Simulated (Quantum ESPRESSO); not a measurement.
# BN (P6_3/mmc): a volume series of phonon spectra, part 2 of 9

Aim: how the vibrations of BN shift with volume, and the expansion that follows.

Measurements to reproduce:
- volume expansion coefficient 39.6 1e-6/K near room temperature (given in “Anisotropic thermo-mechanical response of layered hexagonal boron nitride and black phosphorus: application as a simultaneous pressure and temperature sensor”, 2023, arxiv:2307.07533)

Quantum ESPRESSO 7.5; DFT LDA, scalar-relativistic, plane waves, GBRV ultrasoft pseudopotentials.

So far. Step 2 (A first coarse run): The start is under -2.1 GPa at this level and looks like an insulator or semiconductor on this mesh.

The database entry behind the starting cell differs from later determinations by our own check (about 0.3 % short, minor phase), so it need not match the best structure at ambient conditions.

**3. Relaxation**

Phonons are second derivatives about a minimum, so cell and atoms are relaxed first, inside the symmetry of the start.

Contents of relax.in:

```
&control
   calculation = 'vc-relax'
   prefix = 'x'
   outdir = './tmp'
   pseudo_dir = './pseudo'
   tprnfor = .true.
   tstress = .true.
   forc_conv_thr = 2.0d-05
   etot_conv_thr = 1.0d-07
   nstep = 40
/
&system
   ibrav = 0
   nat = 4
   ntyp = 2
   ecutwfc = 45.0
   ecutrho = 270.0
   occupations = 'fixed'
   nbnd = 10
/
&electrons
   conv_thr = 1.0d-11
   mixing_beta = 0.7
   electron_maxstep = 100
/
&ions
/
&cell
   press_conv_thr = 0.1
/
ATOMIC_SPECIES
 B      10.8100  B.upf
 N      14.0070  N.upf
CELL_PARAMETERS angstrom
     2.498240000    0.000000000    0.000000000
    -1.249120000    2.163539305    0.000000000
     0.000000000    0.000000000    6.635700000
ATOMIC_POSITIONS crystal
 B      0.333333333   0.666666667   0.250000000
 B      0.666666667   0.333333333   0.750000000
 N      0.333333333   0.666666667   0.750000000
 N      0.666666667   0.333333333   0.250000000
K_POINTS automatic
 12 12 4 0 0 0
```

Command:

```bash
OMP_NUM_THREADS=1 mpirun -n 8 pw.x -nk 8 -in relax.in > relax.out
```

Log:

```text
[banner, memory and clock lines left out]
Program PWSCF v.7.5

     Message from routine setup:
     using ibrav=0 with symmetry is DISCOURAGED, use correct ibrav instead

     G-vector sticks info

     bravais-lattice index     =            0
     lattice parameter (alat)  =       4.7210  a.u.
     unit-cell volume          =     242.0373 (a.u.)^3
     number of atoms/cell      =            4
     number of atomic types    =            2
     number of electrons       =        16.00
     number of Kohn-Sham states=           10
     kinetic-energy cutoff     =      45.0000  Ry
     charge density cutoff     =     270.0000  Ry
     scf convergence threshold =      1.0E-11
     mixing beta               =       0.7000
     number of iterations used =            8  plain     mixing
     energy convergence thresh.=      1.0E-07
     force convergence thresh. =      2.0E-05
     press convergence thresh. =      1.0E-01
     Exchange-correlation= SLA  PZ   NOGX NOGC
                           (   1   1   0   0   0   0   0)
     nstep                     =           40

     celldm(1)=   4.720989  celldm(2)=   0.000000  celldm(3)=   0.000000
     celldm(4)=   0.000000  celldm(5)=   0.000000  celldm(6)=   0.000000

     crystal axes: (cart. coord. in units of alat)
               a(1) = (   1.000000   0.000000   0.000000 )
               a(2) = (  -0.500000   0.866025   0.000000 )
               a(3) = (   0.000000   0.000000   2.656150 )

     reciprocal axes: (cart. coord. in units 2 pi/alat)
               b(1) = (  1.000000  0.577350 -0.000000 )
               b(2) = (  0.000000  1.154701  0.000000 )
               b(3) = (  0.000000 -0.000000  0.376485 )

     PseudoPot. # 1 for B  read from file:
     ./pseudo/B.upf
     Pseudo is Ultrasoft + core correction, Zval =  3.0
     Using radial grid of  781 points,  4 beta functions with:
                l(1) =   0
                l(2) =   0
                l(3) =   1
                l(4) =   1
     Q(r) pseudized with  8 coefficients,  rinner =    1.100   1.100   1.100

     PseudoPot. # 2 for N  read from file:
     ./pseudo/N.upf
     Pseudo is Ultrasoft + core correction, Zval =  5.0
     Using radial grid of  729 points,  4 beta functions with:
                l(1) =   0
                l(2) =   0
                l(3) =   1
                l(4) =   1
     Q(r) pseudized with  8 coefficients,  rinner =    0.900   0.900   0.900

     atomic species   valence    mass     pseudopotential
     B                 3.00    10.81000     B ( 1.00)
     N                 5.00    14.00700     N ( 1.00)

     24 Sym. Ops., with inversion, found (12 have fractional translation)

   Cartesian axes

     site n.     atom                  positions (alat units)
         1        B      tau(   1) = (  -0.0000000   0.5773503   0.6640375  )
         2        B      tau(   2) = (   0.5000000   0.2886751   1.9921124  )
         3        N      tau(   3) = (  -0.0000000   0.5773503   1.9921124  )
         4        N      tau(   4) = (   0.5000000   0.2886751   0.6640375  )

     number of k points=    57
                       cart. coord. in units 2pi/alat
        k(    1) = (   0.0000000   0.0000000   0.0000000), wk =   0.0034722
        k(    2) = (   0.0000000   0.0000000   0.0941212), wk =   0.0069444
        k(    3) = (   0.0000000   0.0000000  -0.1882424), wk =   0.0034722
        k(    4) = (   0.0000000   0.0962250   0.0000000), wk =   0.0208333
        k(    5) = (   0.0000000   0.0962250   0.0941212), wk =   0.0416667
        k(    6) = (   0.0000000   0.0962250  -0.1882424), wk =   0.0208333
        k(    7) = (   0.0000000   0.1924501   0.0000000), wk =   0.0208333
        k(    8) = (   0.0000000   0.1924501   0.0941212), wk =   0.0416667
        k(    9) = (   0.0000000   0.1924501  -0.1882424), wk =   0.0208333
        k(   10) = (   0.0000000   0.2886751   0.0000000), wk =   0.0208333
        k(   11) = (   0.0000000   0.2886751   0.0941212), wk =   0.0416667
        k(   12) = (   0.0000000   0.2886751  -0.1882424), wk =   0.0208333
        k(   13) = (   0.0000000   0.3849002   0.0000000), wk =   0.0208333
        k(   14) = (   0.0000000   0.3849002   0.0941212), wk =   0.0416667
        k(   15) = (   0.0000000   0.3849002  -0.1882424), wk =   0.0208333
        k(   16) = (   0.0000000   0.4811252   0.0000000), wk =   0.0208333
[...]
Dense  grid:    18101 G-vectors     FFT dimensions: (  25,  25,  72)

     Smooth grid:     9887 G-vectors     FFT dimensions: (  24,  24,  54)

     Initial potential from superposition of free atoms

     starting charge      15.9995, renormalised to      16.0000
     Starting wfcs are   16 randomized atomic wfcs

     per-process dynamical memory:    17.1 Mb

     Self-consistent Calculation

     iteration #  1     ecut=    45.00 Ry     beta= 0.70
     Davidson diagonalization with overlap
     ethr =  1.00E-02,  avg # of iterations =  2.3

     total energy              =     -53.18953713 Ry
     estimated scf accuracy    <       0.80050152 Ry

     iteration #  2     ecut=    45.00 Ry     beta= 0.70
     Davidson diagonalization with overlap
     ethr =  5.00E-03,  avg # of iterations =  2.1

     total energy              =     -53.40578775 Ry
     estimated scf accuracy    <       0.36302596 Ry

     iteration #  3     ecut=    45.00 Ry     beta= 0.70
     Davidson diagonalization with overlap
     ethr =  2.27E-03,  avg # of iterations =  1.9

     total energy              =     -53.46546086 Ry
     estimated scf accuracy    <       0.00339172 Ry

     iteration #  4     ecut=    45.00 Ry     beta= 0.70
     Davidson diagonalization with overlap
     ethr =  2.12E-05,  avg # of iterations =  3.7

     total energy              =     -53.46764278 Ry
     estimated scf accuracy    <       0.00198794 Ry

     iteration #  5     ecut=    45.00 Ry     beta= 0.70
     Davidson diagonalization with overlap
     ethr =  1.24E-05,  avg # of iterations =  2.1

     total energy              =     -53.46804414 Ry
     estimated scf accuracy    <       0.00003399 Ry

     iteration #  6     ecut=    45.00 Ry     beta= 0.70
     Davidson diagonalization with overlap
     ethr =  2.12E-07,  avg # of iterations =  2.6

     total energy              =     -53.46804436 Ry
     estimated scf accuracy    <       0.00001382 Ry

     iteration #  7     ecut=    45.00 Ry     beta= 0.70
     Davidson diagonalization with overlap
     ethr =  8.64E-08,  avg # of iterations =  2.0

     total energy              =     -53.46804598 Ry
     estimated scf accuracy    <       0.00000031 Ry

     iteration #  8     ecut=    45.00 Ry     beta= 0.70
[...]
k(   50) = (   0.2506325   0.4341082   0.0966229), wk =   0.0416667
        k(   51) = (   0.2506325   0.4341082  -0.1932458), wk =   0.0208333
        k(   52) = (   0.2506325   0.5305767   0.0000000), wk =   0.0416667
        k(   53) = (   0.2506325   0.5305767   0.0966229), wk =   0.0833333
        k(   54) = (   0.2506325   0.5305767  -0.1932458), wk =   0.0416667
        k(   55) = (   0.3341767   0.5788110   0.0000000), wk =   0.0069444
        k(   56) = (   0.3341767   0.5788110   0.0966229), wk =   0.0138889
        k(   57) = (   0.3341767   0.5788110  -0.1932458), wk =   0.0069444

     Dense  grid:    17655 G-vectors     FFT dimensions: (  25,  25,  64)

     Smooth grid:     9491 G-vectors     FFT dimensions: (  24,  24,  54)

     Initial potential from superposition of free atoms

     starting charge      15.9995, renormalised to      16.0000
     Starting wfcs are   16 randomized atomic wfcs

     per-process dynamical memory:    16.7 Mb

     Self-consistent Calculation

[...]
total energy              =     -53.46823415 Ry
[...]
iteration #  6     ecut=    45.00 Ry     beta= 0.70
     Davidson diagonalization with overlap
     ethr =  3.42E-07,  avg # of iterations =  1.8

     total energy              =     -53.46823643 Ry
     estimated scf accuracy    <       0.00000658 Ry

     iteration #  7     ecut=    45.00 Ry     beta= 0.70
     Davidson diagonalization with overlap
     ethr =  4.11E-08,  avg # of iterations =  2.0

     total energy              =     -53.46823791 Ry
     estimated scf accuracy    <       0.00000002 Ry

     iteration #  8     ecut=    45.00 Ry     beta= 0.70
     Davidson diagonalization with overlap
     ethr =  1.27E-10,  avg # of iterations =  3.5

     total energy              =     -53.46823794 Ry
     estimated scf accuracy    <          5.3E-09 Ry

     iteration #  9     ecut=    45.00 Ry     beta= 0.70
     Davidson diagonalization with overlap
     ethr =  3.28E-11,  avg # of iterations =  1.4

     total energy              =     -53.46823794 Ry
     estimated scf accuracy    <          7.3E-10 Ry

     iteration # 10     ecut=    45.00 Ry     beta= 0.70
     Davidson diagonalization with overlap
     ethr =  4.53E-12,  avg # of iterations =  2.2

     total energy              =     -53.46823794 Ry
     estimated scf accuracy    <          7.5E-11 Ry

     iteration # 11     ecut=    45.00 Ry     beta= 0.70
     Davidson diagonalization with overlap
     ethr =  4.70E-13,  avg # of iterations =  1.1

     total energy              =     -53.46823794 Ry
     estimated scf accuracy    <          1.5E-11 Ry

     iteration # 12     ecut=    45.00 Ry     beta= 0.70
     Davidson diagonalization with overlap
     ethr =  1.00E-13,  avg # of iterations =  1.3

     total energy              =     -53.46823794 Ry
     estimated scf accuracy    <          5.8E-12 Ry

     iteration # 13     ecut=    45.00 Ry     beta= 0.70
     Davidson diagonalization with overlap
     ethr =  1.00E-13,  avg # of iterations =  2.0

     End of self-consistent calculation

[...]
k =-0.0000-0.0000 0.0966 (  1160 PWs)   bands (ev):

[...]
k =-0.0000 0.0965-0.1932 (  1180 PWs)   bands (ev):

[...]
k =-0.0000 0.1929 0.0000 (  1173 PWs)   bands (ev):

[...]
k =-0.0000 0.1929 0.0966 (  1182 PWs)   bands (ev):

[...]
k =-0.0000 0.1929-0.1932 (  1186 PWs)   bands (ev):

[...]
k =-0.0000 0.2894 0.0000 (  1183 PWs)   bands (ev):

[...]
k =-0.0000 0.2894 0.0966 (  1191 PWs)   bands (ev):

[...]
k =-0.0000 0.2894-0.1932 (  1192 PWs)   bands (ev):

[...]
k =-0.0000 0.3859 0.0000 (  1189 PWs)   bands (ev):

[...]
k =-0.0000 0.3859 0.0966 (  1196 PWs)   bands (ev):

[...]
k =-0.0000 0.3859-0.1932 (  1202 PWs)   bands (ev):

[...]
k =-0.0000 0.4823 0.0000 (  1196 PWs)   bands (ev):

[...]
k =-0.0000 0.4823 0.0966 (  1201 PWs)   bands (ev):

[...]
k =-0.0000 0.4823-0.1932 (  1192 PWs)   bands (ev):

[...]
k = 0.0000-0.5788-0.0000 (  1206 PWs)   bands (ev):

[...]
k = 0.0000-0.5788 0.0966 (  1210 PWs)   bands (ev):

[...]
k = 0.0000-0.5788-0.1932 (  1192 PWs)   bands (ev):

[...]
k = 0.0835 0.5306-0.1932 (  1192 PWs)   bands (ev):

[...]
k = 0.1671 0.2894-0.1932 (  1206 PWs)   bands (ev):

[...]
k = 0.1671 0.3859-0.1932 (  1202 PWs)   bands (ev):

[...]
k = 0.1671 0.4823-0.1932 (  1200 PWs)   bands (ev):

[...]
k = 0.1671 0.5788 0.0000 (  1203 PWs)   bands (ev):

[...]
k = 0.1671 0.5788 0.0966 (  1200 PWs)   bands (ev):

[...]
k = 0.1671 0.5788-0.1932 (  1206 PWs)   bands (ev):

[...]
k = 0.2506 0.4341 0.0000 (  1195 PWs)   bands (ev):

[...]
k = 0.2506 0.4341 0.0966 (  1201 PWs)   bands (ev):

    -9.7206  -9.5883  -2.7964  -2.7629  -1.0454  -1.0066   3.1018   4.2021
    10.2708  10.8053

          k = 0.2506 0.4341-0.1932 (  1210 PWs)   bands (ev):

    -9.6552  -9.6552  -2.7817  -2.7817  -1.0302  -1.0302   3.6458   3.6458
    10.4454  10.4454

          k = 0.2506 0.5306 0.0000 (  1213 PWs)   bands (ev):

    -9.1624  -9.0750  -3.4004  -3.2756  -1.6480  -1.5796   3.9749   4.8530
     9.5179  10.1630

          k = 0.2506 0.5306 0.0966 (  1208 PWs)   bands (ev):

    -9.1495  -9.0877  -3.3842  -3.2961  -1.6424  -1.5938   4.1330   4.7663
     9.4734   9.9472

          k = 0.2506 0.5306-0.1932 (  1210 PWs)   bands (ev):

    -9.1185  -9.1185  -3.3423  -3.3423  -1.6224  -1.6224   4.4845   4.4845
     9.5861   9.5861

          k = 0.3342 0.5788 0.0000 (  1197 PWs)   bands (ev):

    -8.9123  -8.9123  -3.3036  -3.0991  -2.2299  -2.2299   4.7082   4.7082
     9.6512   9.6512

          k = 0.3342 0.5788 0.0966 (  1215 PWs)   bands (ev):

    -8.9120  -8.9120  -3.2746  -3.1300  -2.2356  -2.2356   4.7658   4.7658
     9.5037   9.5037

          k = 0.3342 0.5788-0.1932 (  1212 PWs)   bands (ev):

    -8.9117  -8.9117  -3.2031  -3.2031  -2.2413  -2.2413   4.8257   4.8257
     9.3585   9.3585

     highest occupied, lowest unoccupied level (ev):     4.8530    8.8965

!    total energy              =     -53.46823794 Ry
     estimated scf accuracy    <          9.9E-14 Ry

     The total energy is the sum of the following terms:
     one-electron contribution =     -14.35839702 Ry
     hartree contribution      =      15.59528338 Ry
     xc contribution           =     -16.84637777 Ry
     ewald contribution        =     -37.85874652 Ry

     convergence has been achieved in  13 iterations

     Forces acting on atoms (cartesian axes, Ry/au):

     atom    1 type  1   force =     0.00000000    0.00000000   -0.00000000
     atom    2 type  1   force =    -0.00000000   -0.00000000   -0.00000000
     atom    3 type  2   force =    -0.00000000   -0.00000000   -0.00000000
     atom    4 type  2   force =    -0.00000000    0.00000000    0.00000000

     Total force =     0.000000     Total SCF correction =     0.000000

     Computing stress (Cartesian axis) and pressure

          total   stress  (Ry/bohr**3)                   (kbar)     P=        0.35
   0.00000189  -0.00000000  -0.00000000            0.28       -0.00       -0.00
   0.00000000   0.00000189  -0.00000000            0.00        0.28       -0.00
  -0.00000000  -0.00000000   0.00000334           -0.00       -0.00        0.49

     XML data file, charge density, pseudopotentials, collected wavefunctions
```

It took 25 s on 8 MPI ranks of Arm Neoverse V1, shared host; 3.3 min of CPU time.

The steps of the relaxation:

```
step  energy less that of the first step (eV)  largest force (eV/Å)  volume (Å³)
   1                                   0.0000                0.0000        35.87
   2                                  -0.0005                0.0000        35.49
   3                                  -0.0018                0.0000        35.62
   4                                  -0.0019                0.0000        35.59
   5                                  -0.0021                0.0000        35.55
   6                                  -0.0023                0.0000        35.49
   7                                  -0.0026                0.0000        35.39
   8                                  -0.0029                0.0000        35.24
   9                                  -0.0032                0.0000        35.02
  10                                  -0.0034                0.0000        34.73
  11                                  -0.0034                0.0000        34.76
  12                                  -0.0034                0.0000        34.76
  13                                  -0.0026                0.0000        34.76
```

```
conventional cell, symmetrised  before  after  change
                         a (Å)   2.498  2.492  -0.3 %
                         b (Å)   2.498  2.492  -0.3 %
                         c (Å)   6.636  6.464  -2.6 %
              volume (Å³/atom)    8.97   8.69  -3.1 %
```

The relaxed structure:

```cif
data_structure
_symmetry_space_group_name_H-M 'P 1'
_symmetry_Int_Tables_number 1
_cell_length_a 2.4919
_cell_length_b 2.4919
_cell_length_c 6.4639
_cell_angle_alpha 90.000
_cell_angle_beta 90.000
_cell_angle_gamma 120.000
_cell_volume 34.76
loop_
_atom_site_label
_atom_site_type_symbol
_atom_site_fract_x
_atom_site_fract_y
_atom_site_fract_z
_atom_site_occupancy
B1 B 0.33333 0.66667 0.25000 1
B2 B 0.66667 0.33333 0.75000 1
N3 N 0.33333 0.66667 0.75000 1
N4 N 0.66667 0.33333 0.25000 1
```

This step gave:

| Quantity | Value |
| --- | --- |
| volume per atom | 8.690 Å³ |
| pressure | 0.035 GPa |
| gap on the k-mesh | 4.043 eV |

After the last step pw.x solved the final cell once more on a basis chosen for it, which moves the energy without moving the atoms.

(Continued in part 3 of 9.)

[Logs are printed without paths, hosts, clocks, repeated set-up lines and the standing remarks that a program may print on its own settings, such as how far it seeks lower states.]

[Hosts, paths, dates, database ids (printed as entryN), source tags and the programs' standing remarks are cut or masked in the printed files.]

[A step with changed settings may run another functional than the one named; its input shows which.]

[Of the runs on displaced cells, only some may be shown.]
